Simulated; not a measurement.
# MoS2 (P-3m1): notebook

The runs below take MoS2 through relaxation of cell and atoms, with revPBE+D3(BJ), revPBE+D4.

All numbers are computed with an electronic-structure code; they aren't measurements. Logs are shortened: lines on timing, memory, paths and dates and some standing lists are left out, and cuts for length are marked.

## Step 1: The structure

Symmetry: P-3m1, No. 164, trigonal system. Conventional cell: a = 3.227 Å, b = 3.227 Å, c = 6.312 Å, α = 90.00°, β = 90.00°, γ = 120.00°. Mo (site symmetry -3m) has 6 S at 2.42 Å as nearest neighbours. S (site symmetry 3m) is surrounded by 3 Mo at 2.42 Å.

Measurements of this composition are mostly on another form, of space group No. 194.

## Step 2: Relaxation of cell and atoms, revPBE+D3(BJ)

The input, input.yaml:

```yaml
crystal:
  lattice:
    - [3.2274645616, 0.0, 0.0]
    - [-1.6137322808, 2.7950663001, 0.0]
    - [0.0, 0.0, 6.31247342]
  atoms:
    - { symbol: Mo, position: [0.0, 0.0, 0.5] }
    - { symbol: S, position: [0.6666666667, 0.3333333333, 0.74468068] }
    - { symbol: S, position: [0.3333333333, 0.6666666667, 0.25531932] }
hamiltonian:
  xc: revpbe
  pseudopotentials: { kind: paw }
  dispersion: d3bj
kpoints:
  mp_grid: { grid: [9, 9, 4] }
scf:
  occupations: { method: fermi_dirac, width: 0.05 }
output:
  forces: true
  stress: true
relax:
  f_tol: 0.01
  max_steps: 40
  cell: { stress_tol: 0.05 }
```

Potentials or basis: built-in PAW.

On the command line:

```console
dft run input.yaml --threads 2 --pin off --max-ram 5632MiB --backend cpu --events-out ev --progress --plain --runs-dir out
```

The log of the run:

```text
Warning: RAYON_NUM_THREADS=2 ignored (pool sized by the plan → 2); use --threads N
Engine: dft, x86_64-unknown-linux-gnu
Pseudopotentials: kind: paw
Pseudopotential: Mo, paw, valence charge 14, recommended cutoff 420 eV (normal), Mo.paw
Pseudopotential: S, paw, valence charge 6, recommended cutoff 420 eV (normal), S.paw
Functional definition: revPBE
  parameter kappa = 1.245
  parameter beta = 0.06672455060314922
  exchange = pbe_x(kappa = kappa, mu = beta*pi^2/3)
  correlation = pbe_c(beta = beta)
Crystal: 3 atoms, lattice volume = 56.945 Å³
Basis set: ecut = 420 eV, 1137 PW (Γ), exchange–correlation on 48×48×90 points (8 copies of the dense FFT grid, shifted against one another)
Bands: 17, of which v1, the nominal top of the filled ones, is band 13 counted from 1 (12 counted from 0)
Symmetry: 12 space group operations
Space group: P-3m1 (ITA 164), of the structure as read, at distance tolerance 3.8e-5 Å
k-points: 43 of 324
Non-local potential: Mo, projectors of the file, l = 0: 3, l = 1: 2, l = 2: 2, l = 3: 1
Non-local potential: S, projectors of the file, l = 0: 2, l = 1: 2, l = 2: 2
PAW form: soft (Blöchl's): semilocal exchange-correlation on the pseudo side does not see the compensation charge
PAW frozen core: Mo, regenerated for the run's functional, and the local potential with it (the file was generated under x = pbe(κ = 0.804, μ = 0.2195149727645171), c = pbe(β = 0.06672455060314922))
PAW frozen core: S, regenerated for the run's functional, and the local potential with it (the file was generated under x = pbe(κ = 0.804, μ = 0.2195149727645171), c = pbe(β = 0.06672455060314922))
PAW one-centre angular grid: Mo, 590 points (default); XC on 64 Gauss nodes
PAW one-centre angular grid: S, 110 points (default); XC on 64 Gauss nodes
Initial density: superposition of atomic densities (neutral atoms: chi_scale 0, normalization atom), corrected by the library's trained network
Initial wavefunctions: pseudopotential atomic-orbital guess
Functional: x = revpbe(κ = 1.245, μ = 0.2195149727645171), c = pbe(β = 0.06672455060314922)
SCF iter   1: F=—  HF=-6774.202379 eV  |F-HF|=—  |Δ(HF+E_count)|=         —  Δρ=6.18e-3  dr2=1.39e-2  ethr=1.77e-3  ⟨swp⟩=6.0  Hψ=4017  notcnv=0
preconditioner: auto → LDOS  [insulator: Δε(μ)=0.182 eV  Ē_g=7.831 eV  σ=0.050 eV  W_gap=0.52  n_scr=10 (ndim 8)  ℏωp=20.9 eV  f_vac=0.025  D(μ)=1.09/eV (n_scr^D=2)  ε∞_Penn≈8.1  β→1.0]
SCF iter   2: F=—  HF=-6774.203733 eV  |F-HF|=—  |Δ(HF+E_count)|=   1.35e-3  Δρ=3.09e-3  dr2=9.04e-3  ethr=5.35e-5  ⟨swp⟩=2.0  Hψ=1763  notcnv=0
SCF iter   3: F=—  HF=-6774.201530 eV  |F-HF|=—  |Δ(HF+E_count)|=   2.20e-3  Δρ=5.00e-4  dr2=2.15e-4  ethr=3.48e-5  ⟨swp⟩=2.0  Hψ=1054  notcnv=0
SCF iter   4: F=—  HF=-6774.201548 eV  |F-HF|=—  |Δ(HF+E_count)|=   1.78e-5  Δρ=1.52e-4  dr2=1.14e-5  ethr=8.26e-7  ⟨swp⟩=2.0  Hψ=1087  notcnv=0
SCF iter   5: F=—  HF=-6774.201439 eV  |F-HF|=—  |Δ(HF+E_count)|=   1.08e-4  Δρ=2.28e-5  dr2=2.11e-7  ethr=4.37e-8  ⟨swp⟩=2.0  Hψ=1080  notcnv=0
SCF iter   6: F=-6774.201440 eV  HF=-6774.201440 eV  |F-HF|=4.63e-9  |Δ(HF+E_count)|=   2.41e-7  Δρ=5.99e-6  dr2=2.11e-8  ethr=3.85e-10  ⟨swp⟩=5.0  Hψ=2847  notcnv=0
SCF 1 converged in 6 iterations: F = -6774.201440 eV  dr2 = 2.11e-8
[... 85 lines left out ...]
preconditioner: auto → Kerker (q_TF=auto, 2.462 Å⁻¹)  [metal: Δε(μ)=0.028 eV  Ē_g=8.161 eV  σ=0.050 eV  W_gap=0.14  n_scr=10 (ndim 8)  ℏωp=22.7 eV  f_vac=0.000  D(μ)=1.23/eV (n_scr^D=2)]
SCF iter   2: F=—  HF=-6774.396443 eV  |F-HF|=—  |Δ(HF+E_count)|=   1.64e-5  Δρ=1.26e-4  dr2=9.33e-7  ethr=1.37e-8  ⟨swp⟩=1.6  Hψ=1021  notcnv=0
SCF iter   3: F=—  HF=-6774.396445 eV  |F-HF|=—  |Δ(HF+E_count)|=   2.23e-6  Δρ=5.89e-6  dr2=5.11e-9  ethr=3.59e-9  ⟨swp⟩=2.1  Hψ=1269  notcnv=0
SCF iter   4: F=—  HF=-6774.396445 eV  |F-HF|=—  |Δ(HF+E_count)|=   4.43e-9  Δρ=1.25e-6  dr2=8.39e-10  ethr=1.97e-11  ⟨swp⟩=2.6  Hψ=1179  notcnv=0
iter 5 did not close the SCF: its close was put off for the readings that it lacked (scf_convergence_deferred on its scf_iter line)
SCF iter   5: F=-6774.396445 eV  HF=-6774.396445 eV  |F-HF|=7.28e-12  |Δ(HF+E_count)|=  2.18e-11  Δρ=1.34e-7  dr2=9.70e-12  ethr=3.23e-12  ⟨swp⟩=1.1  Hψ=750  notcnv=0
SCF iter   6: F=-6774.396445 eV  HF=-6774.396445 eV  |F-HF|=9.09e-13  |Δ(HF+E_count)|=  2.73e-12  Δρ=2.73e-8  dr2=2.25e-13  ethr=1.00e-12  ⟨swp⟩=4.4  Hψ=3153  notcnv=0
SCF 8 converged in 6 iterations: F = -6774.396445 eV  dr2 = 2.25e-13
relax step   8: F+E_penalty+E_count = -6774.39644492 eV  Δ(F+E_penalty+E_count) = +1.140e-3 eV  max|allowed force component| = 2.399e-4 eV/Å  Δτ_max = 0.0000 Å  P = +0.021 GPa  Ω = 48.151 Å³  stress off target by 3.03e-2 GPa  SCF on the basis re-selected at this cell (its energy is not comparable with the rows above)  (6 SCF iters)
basis re-selected at this cell: Δ(F+E_penalty+E_count) = +1.140e-3 eV, ΔP = +0.000 GPa vs the last step (what re-selecting the basis moved, of the pressure what is left beyond the Pulay correction that the steps carried, after the strain that the cell walked since its last selection, with what the two solves' SCF thresholds leave and, on support functions, any second-order correction that the steps lacked; it is no measure of the basis error at this ecutwfc). The dense FFT grid was sized anew with the basis: this SCF ran on 24×24×40 points, the steps before it on 24×24×45, so part of this shift can come from that change (see relax.cell in the input reference). This SCF's stress stands 3.03e-2 GPa from its target on what of the cell is left free (relax.cell.stress_tol is 5.00e-2 GPa) and its largest allowed force component is 2.40e-4 eV/Å (relax.f_tol is 1.00e-2 eV/Å): within both
SCF converged after 6 iterations
Free energy (F): -6774.396445 eV
Harris-Foulkes:  -6774.396445 eV  (|F-HF|=9.09e-13)
Internal energy: -6774.386856 eV  (E = F + TS)
E sigma→0 (E₀):  -6774.391651 eV
Entropy (-TS):   -0.009589 eV (-3.196 meV/atom)
Fermi energy:    13.071264 eV
--- Per-component energies (eV) ---
  E_band       = -107.524386
  E_kinetic    = 658.107349
  E_local      = -1572.442806  (includes V_loc(G=0)·N_el)
  E_nonlocal   = 198.480824
  E_hartree    = 583.355446
  E_xc         = -379.532512
  E_vxc        = -405.874163  (∫ρ·V_xc dr)
  E_paw        = -4411.140288  (= ΣΔE_a)
  E_vpaw       = -152.506517  (= ΣTr[D̂ρ^β])
  E_aug_tail   = 0.000044  (compensation charges beyond the density's cutoff)
  E_ewald      = -1848.297837
  E_disp       = -2.796459  (pairwise vdW)
  E_core_change = -0.120617  (= ΣΔE_core)
  E_smearing   = -0.009589  (= −TS)
  E_closure    = 0.000000  (closes the sum)
  Σ components = -6774.396445   (vs F -6774.396445, Δ=0.00e0)
--- Forces (eV/Å), atoms counted from 1 ---
  atom   1  Mo     0.00000000    -0.00000000     0.00000000
  atom   2  S     -0.00000000     0.00000000     0.00023992
  atom   3  S      0.00000000    -0.00000000    -0.00023992
  max |Σ_I F_I| component: 2.31e-18 eV/Å
--- Stress (GPa, compression-positive) ---
        0.030308       0.000000       0.000000
        0.000000       0.030308      -0.000000
        0.000000      -0.000000       0.001422
  P = ⅓ Tr σ = 0.0207 GPa (0.207 kbar)
--- Relaxed structure (7 steps of the walk, 7 accepted, 1 SCFs on fresh bases) ---
  F+E_penalty+E_count = -6774.39644492 eV   max|allowed force component| = 2.399e-4 eV/Å   (the final SCF, on the basis selected at the relaxed cell)
  cell:  # Å, volume = 48.1511 Å³
    - [3.1589250918039617, 5.170123214565569e-33, 1.7233744048551896e-33]
    - [-1.5794625459019809, 2.735709378154321, -1.433325560519721e-17]
    - [3.0336133594203276e-32, -3.2370715151075815e-17, 5.571818680493266]
  atoms:
    - { symbol: Mo, position: [3.851859888774472e-34, -7.703719777548943e-34, 0.5] }
    - { symbol: S, position: [0.6666666666666665, 0.3333333333333333, 0.781882834233189] }
    - { symbol: S, position: [0.3333333333333333, 0.6666666666666666, 0.21811716576681078] }
```

Run time: 37 s. Hardware: 2 threads of Intel Xeon at 2.50GHz (Skylake/Cascade Lake), shared host; peak memory 0.39 GiB.

Results:

```
Free energy                            : -6774.3964 eV
Relaxed volume                         : 16.05 Å³/atom
Relaxed cell                           : a = 3.159 Å, b = 3.159 Å, c = 5.572 Å, α = 90.00°, β = 90.00°, γ = 120.00°
Space group after relaxing (to 0.05 Å) : P-3m1 (No. 164)
Energy gained by relaxing              : 65.0 meV/atom
Ionic steps                            : 8
Pressure after relaxing                : 0.0 GPa
```

The path:
| step | energy change (eV) | largest force (eV/Å) | volume (Å³) |
| --- | --- | --- | --- |
| 1 | 0.0000 | 0.3239 | 56.94 |
| 2 | -0.1434 | 0.1575 | 49.64 |
| 3 | -0.1811 | 0.1261 | 48.89 |
| 4 | -0.1927 | 0.1260 | 47.59 |
| 5 | -0.1960 | 0.0394 | 48.06 |
| 6 | -0.1961 | 0.0146 | 48.19 |
| 7 | -0.1961 | 0.0000 | 48.15 |
| 8 | -0.1950 | 0.0002 | 48.15 |

Final structure:
```yaml
crystal:
  lattice:
    - [3.15893, 0.00000, 0.00000]
    - [-1.57946, 2.73571, 0.00000]
    - [0.00000, 0.00000, 5.57182]
  atoms:
    - { symbol: Mo, position: [0.00000, 0.00000, 0.50000] }
    - { symbol: S, position: [0.66667, 0.33333, 0.78188] }
    - { symbol: S, position: [0.33333, 0.66667, 0.21812] }
```

Caveat: the volume moved by over 15 %; the plane-wave basis is chosen anew once the cell has moved, so the energies of steps on either side of that aren't comparable; the PAW data sets come from PBE, with cores solved anew for the run's functional, which leaves a small shift of forces and pressure.

## Step 3: Relaxation of cell and atoms, revPBE+D4

input.yaml, as its differences from that of step 2:

```diff
@@ -12,3 +12,3 @@
   pseudopotentials: { kind: paw }
-  dispersion: d3bj
+  dispersion: d4
 kpoints:
@@ -20,2 +20,6 @@
   stress: true
+  write_density: true
+  write_potential: true
+  elf: true
+  volumetric_format: npy
 relax:
```

Potentials or basis: built-in PAW.

On the command line:

```console
dft run input.yaml --threads 2 --pin off --max-ram 5632MiB --backend cpu --events-out ev --progress --plain --runs-dir out
```

The log of the run:

```text
Warning: RAYON_NUM_THREADS=2 ignored (pool sized by the plan → 2); use --threads N
[... 9 set-up lines as earlier in the session ...]
Crystal: 3 atoms, lattice volume = 56.945 Å³
Basis set: ecut = 420 eV, 1137 PW (Γ), exchange–correlation on 48×48×90 points (8 copies of the dense FFT grid, shifted against one another)
Bands: 17, of which v1, the nominal top of the filled ones, is band 13 counted from 1 (12 counted from 0)
[... 2 set-up lines as earlier in the session ...]
k-points: 43 of 324
[... 10 set-up lines as earlier in the session ...]
SCF iter   1: F=—  HF=-6774.077704 eV  |F-HF|=—  |Δ(HF+E_count)|=         —  Δρ=6.18e-3  dr2=1.39e-2  ethr=1.77e-3  ⟨swp⟩=6.0  Hψ=4017  notcnv=0
preconditioner: auto → LDOS  [insulator: Δε(μ)=0.182 eV  Ē_g=7.831 eV  σ=0.050 eV  W_gap=0.52  n_scr=10 (ndim 8)  ℏωp=20.9 eV  f_vac=0.025  D(μ)=1.09/eV (n_scr^D=2)  ε∞_Penn≈8.1  β→1.0]
SCF iter   2: F=—  HF=-6774.079058 eV  |F-HF|=—  |Δ(HF+E_count)|=   1.35e-3  Δρ=3.09e-3  dr2=9.04e-3  ethr=5.35e-5  ⟨swp⟩=2.0  Hψ=1763  notcnv=0
SCF iter   3: F=—  HF=-6774.076854 eV  |F-HF|=—  |Δ(HF+E_count)|=   2.20e-3  Δρ=5.00e-4  dr2=2.15e-4  ethr=3.48e-5  ⟨swp⟩=2.0  Hψ=1054  notcnv=0
SCF iter   4: F=—  HF=-6774.076872 eV  |F-HF|=—  |Δ(HF+E_count)|=   1.78e-5  Δρ=1.52e-4  dr2=1.14e-5  ethr=8.26e-7  ⟨swp⟩=2.0  Hψ=1087  notcnv=0
SCF iter   5: F=—  HF=-6774.076764 eV  |F-HF|=—  |Δ(HF+E_count)|=   1.08e-4  Δρ=2.28e-5  dr2=2.11e-7  ethr=4.37e-8  ⟨swp⟩=2.0  Hψ=1080  notcnv=0
SCF iter   6: F=-6774.076764 eV  HF=-6774.076764 eV  |F-HF|=4.62e-9  |Δ(HF+E_count)|=   2.41e-7  Δρ=5.99e-6  dr2=2.10e-8  ethr=3.85e-10  ⟨swp⟩=9.1  Hψ=5016  notcnv=0
SCF 1 converged in 6 iterations: F = -6774.076764 eV  dr2 = 2.10e-8
relax step   1: F+E_penalty+E_count = -6774.07676408 eV  Δ(F+E_penalty+E_count) = +0.000e0 eV  max|allowed force component| = 2.750e-1 eV/Å  Δτ_max = 0.0000 Å  P = -3.487 GPa  Ω = 56.945 Å³  (6 SCF iters, dr2 threshold 1.00e-7 eV, accepted)
Crystal: 3 atoms, lattice volume = 49.721 Å³
Basis set: ecut = 420 eV, 969 PW (Γ), exchange–correlation on 48×48×90 points (8 copies of the dense FFT grid, shifted against one another)
[... 76 lines left out ...]
Basis set: ecut = 420 eV, 943 PW (Γ), exchange–correlation on 48×48×80 points (8 copies of the dense FFT grid, shifted against one another)
Initial wavefunctions: pseudopotential atomic-orbital guess (no wavefunctions were taken with the density)
iter 1 solved again at ethr=1.68e-7 eV; its pass at ethr=3.10e-3 eV (dr2=4.37e-5 eV) is discarded
SCF iter   1: F=—  HF=-6774.231271 eV  |F-HF|=—  |Δ(HF+E_count)|=         —  Δρ=2.19e-4  dr2=3.04e-6  ethr=1.68e-7  ⟨swp⟩=3.1  Hψ=5958  notcnv=0
preconditioner: auto → Kerker (q_TF=auto, 2.455 Å⁻¹)  [metal: Δε(μ)=0.044 eV  Ē_g=8.105 eV  σ=0.050 eV  W_gap=0.22  n_scr=10 (ndim 8)  ℏωp=22.5 eV  f_vac=0.000  D(μ)=1.19/eV (n_scr^D=2)]
SCF iter   2: F=—  HF=-6774.231341 eV  |F-HF|=—  |Δ(HF+E_count)|=   6.91e-5  Δρ=1.15e-4  dr2=7.97e-7  ethr=1.17e-8  ⟨swp⟩=1.9  Hψ=1088  notcnv=0
SCF iter   3: F=—  HF=-6774.231341 eV  |F-HF|=—  |Δ(HF+E_count)|=   9.43e-7  Δρ=5.47e-6  dr2=4.19e-9  ethr=3.06e-9  ⟨swp⟩=2.0  Hψ=1264  notcnv=0
SCF iter   4: F=—  HF=-6774.231341 eV  |F-HF|=—  |Δ(HF+E_count)|=   3.88e-9  Δρ=1.06e-6  dr2=6.31e-10  ethr=1.61e-11  ⟨swp⟩=2.7  Hψ=1176  notcnv=0
iter 5 did not close the SCF: its close was put off for the readings that it lacked (scf_convergence_deferred on its scf_iter line)
SCF iter   5: F=-6774.231341 eV  HF=-6774.231341 eV  |F-HF|=9.09e-13  |Δ(HF+E_count)|=  2.46e-11  Δρ=1.14e-7  dr2=5.43e-12  ethr=2.43e-12  ⟨swp⟩=1.2  Hψ=768  notcnv=0
SCF iter   6: F=-6774.231341 eV  HF=-6774.231341 eV  |F-HF|=0.00e0  |Δ(HF+E_count)|=  2.73e-12  Δρ=2.53e-8  dr2=3.20e-13  ethr=1.00e-12  ⟨swp⟩=4.4  Hψ=3143  notcnv=0
SCF 8 converged in 6 iterations: F = -6774.231341 eV  dr2 = 3.20e-13
relax step   8: F+E_penalty+E_count = -6774.23134145 eV  Δ(F+E_penalty+E_count) = +1.034e-3 eV  max|allowed force component| = 1.559e-3 eV/Å  Δτ_max = 0.0000 Å  P = -0.009 GPa  Ω = 49.011 Å³  stress off target by 2.05e-2 GPa  SCF on the basis re-selected at this cell (its energy is not comparable with the rows above)  (6 SCF iters)
basis re-selected at this cell: Δ(F+E_penalty+E_count) = +1.034e-3 eV, ΔP = +0.001 GPa vs the last step (what re-selecting the basis moved, of the pressure what is left beyond the Pulay correction that the steps carried, after the strain that the cell walked since its last selection, with what the two solves' SCF thresholds leave and, on support functions, any second-order correction that the steps lacked; it is no measure of the basis error at this ecutwfc). The dense FFT grid was sized anew with the basis: this SCF ran on 24×24×40 points, the steps before it on 24×24×45, so part of this shift can come from that change (see relax.cell in the input reference). This SCF's stress stands 2.05e-2 GPa from its target on what of the cell is left free (relax.cell.stress_tol is 5.00e-2 GPa) and its largest allowed force component is 1.56e-3 eV/Å (relax.f_tol is 1.00e-2 eV/Å): within both
SCF converged after 6 iterations
Free energy (F): -6774.231341 eV
Harris-Foulkes:  -6774.231341 eV  (|F-HF|=0.00e0)
Internal energy: -6774.221988 eV  (E = F + TS)
E sigma→0 (E₀):  -6774.226665 eV
Entropy (-TS):   -0.009354 eV (-3.118 meV/atom)
Fermi energy:    12.739501 eV
--- Per-component energies (eV) ---
  E_band       = -115.426502
  E_kinetic    = 657.460905
  E_local      = -1616.379418  (includes V_loc(G=0)·N_el)
  E_nonlocal   = 198.422565
  E_hartree    = 601.524295
  E_xc         = -379.283733
  E_vxc        = -405.517356  (∫ρ·V_xc dr)
  E_paw        = -4411.106539  (= ΣΔE_a)
  E_vpaw       = -152.461840  (= ΣTr[D̂ρ^β])
  E_aug_tail   = 0.000045  (compensation charges beyond the density's cutoff)
  E_ewald      = -1822.158275
  E_disp       = -2.581217  (pairwise vdW)
  E_core_change = -0.120617  (= ΣΔE_core)
  E_smearing   = -0.009354  (= −TS)
  E_closure    = 0.000000  (closes the sum)
  Σ components = -6774.231341   (vs F -6774.231341, Δ=0.00e0)
--- Forces (eV/Å), atoms counted from 1 ---
  atom   1  Mo     0.00000000    -0.00000000     0.00000000
  atom   2  S     -0.00000000    -0.00000000    -0.00155942
  atom   3  S      0.00000000     0.00000000     0.00155942
  max |Σ_I F_I| component: 2.31e-18 eV/Å
--- Stress (GPa, compression-positive) ---
       -0.002789       0.000000       0.000000
        0.000000      -0.002789       0.000000
        0.000000       0.000000      -0.020468
  P = ⅓ Tr σ = -0.0087 GPa (-0.087 kbar)
--- Band table (eV; the first three rows and the last of 43) ---
  k-point 0: bands = ["-49.0482", "-23.1312", "-23.0135", "-23.0135", "-2.7382", "-0.6092", "5.2483", "8.7264", "8.7264", "11.2660", "11.7996", "11.7996", "11.8221", "12.5687", "12.5687", "15.5724", "15.5724"]
  k-point 1: bands = ["-49.0482", "-23.1314", "-23.0135", "-23.0135", "-2.5071", "-1.0381", "5.9495", "8.7524", "8.7524", "9.7770", "11.7831", "11.7831", "12.3886", "12.3886", "12.6859", "15.9067", "15.9067"]
  k-point 2: bands = ["-49.0482", "-23.1317", "-23.0135", "-23.0135", "-1.9650", "-1.7544", "7.1464", "8.2961", "8.7794", "8.7794", "11.7677", "11.7677", "12.2281", "12.2281", "13.0215", "16.2416", "16.2416"]
  k-point 42: bands = ["-49.0032", "-23.2841", "-23.2841", "-23.0418", "-0.2069", "-0.2069", "6.8280", "6.8280", "7.5209", "8.2419", "8.7752", "8.7752", "12.7573", "12.7573", "13.5701", "16.9312", "16.9312"]
--- Relaxed structure (7 steps of the walk, 7 accepted, 1 SCFs on fresh bases) ---
  F+E_penalty+E_count = -6774.23134145 eV   max|allowed force component| = 1.559e-3 eV/Å   (the final SCF, on the basis selected at the relaxed cell)
  cell:  # Å, volume = 49.0106 Å³
    - [3.168031826501359, -3.271718596717274e-32, 1.8957118453407084e-32]
    - [-1.5840159132506795, 2.743596041747792, -1.2945213225650022e-17]
    - [5.056022265700545e-32, -2.923591272212514e-17, 5.638714539742947]
  atoms:
    - { symbol: Mo, position: [-1.1555579666323415e-33, 7.703719777548943e-34, 0.5] }
    - { symbol: S, position: [0.6666666666666666, 0.3333333333333333, 0.778152646623316] }
    - { symbol: S, position: [0.3333333333333333, 0.6666666666666666, 0.2218473533766838] }
```

rho_z.tsv:

```text
# z_ang	rho[e/angstrom^3]
# format = dft-planar-average/11
# lattice	3.168031827	-0.000000000	0.000000000
# lattice	-1.584015913	2.743596042	-0.000000000
# lattice	0.000000000	-0.000000000	5.638714540
# sites	3
# site	42	0.000000000	-0.000000000	2.819357270
# site	16	1.584015913	0.914532014	4.387780643
# site	16	0.000000000	1.829064028	1.250933897
0.000000	1.112985e-1
0.140968	1.213042e-1
0.281936	1.517285e-1
0.422904	2.021899e-1
0.563871	2.669483e-1
0.704839	3.326506e-1
[... 32 lines left out ...]
5.356779	1.517285e-1
5.497747	1.213042e-1
```

It took 40 s on 2 threads of Intel Xeon at 2.50GHz (Skylake/Cascade Lake), shared host; peak memory 0.4 GiB.

What came out:

```
Free energy                            : -6774.2313 eV
Relaxed volume                         : 16.34 Å³/atom
Relaxed cell                           : a = 3.168 Å, b = 3.168 Å, c = 5.639 Å, α = 90.00°, β = 90.00°, γ = 120.00°
Space group after relaxing (to 0.05 Å) : P-3m1 (No. 164)
Energy gained by relaxing              : 51.5 meV/atom
Ionic steps                            : 8
Pressure after relaxing                : 0.0 GPa
Band gap on the k mesh                 : none (metal or under the smearing width)
```

The path:
```tsv
step	energy change (eV)	largest force (eV/Å)	volume (Å³)
1	0.0000	0.2750	56.94
2	-0.1091	0.1617	49.72
3	-0.1421	0.1188	49.97
4	-0.1531	0.0472	48.47
5	-0.1555	0.0012	48.85
6	-0.1556	0.0058	49.00
7	-0.1556	0.0017	49.01
8	-0.1546	0.0016	49.01
```

Final structure:
```cif
data_structure
_symmetry_space_group_name_H-M 'P 1'
_symmetry_Int_Tables_number 1
_cell_length_a 3.1680
_cell_length_b 3.1680
_cell_length_c 5.6387
_cell_angle_alpha 90.000
_cell_angle_beta 90.000
_cell_angle_gamma 120.000
_cell_volume 49.01
loop_
_atom_site_label
_atom_site_type_symbol
_atom_site_fract_x
_atom_site_fract_y
_atom_site_fract_z
_atom_site_occupancy
Mo1 Mo 0.00000 0.00000 0.50000 1
S1 S 0.66667 0.33333 0.77815 1
S2 S 0.33333 0.66667 0.22185 1
```

Levels at points of the mesh, in eV from the Fermi level:
| k point | band 11 | band 12 | band 13 | band 14 | band 15 | band 16 |
| --- | --- | --- | --- | --- | --- | --- |
| (0.00, 0.00, 0.00) | -0.94 | -0.94 | -0.92 | -0.17 | -0.17 | 2.83 |
| (0.00, 0.00, -0.50) | -0.97 | -0.97 | -0.51 | -0.51 | 0.28 | 3.50 |

Caveat: the plane-wave basis is chosen anew once the cell has moved, so the energies of steps on either side of that aren't comparable; the PAW data sets come from PBE, with cores solved anew for the run's functional, which leaves a small shift of forces and pressure.
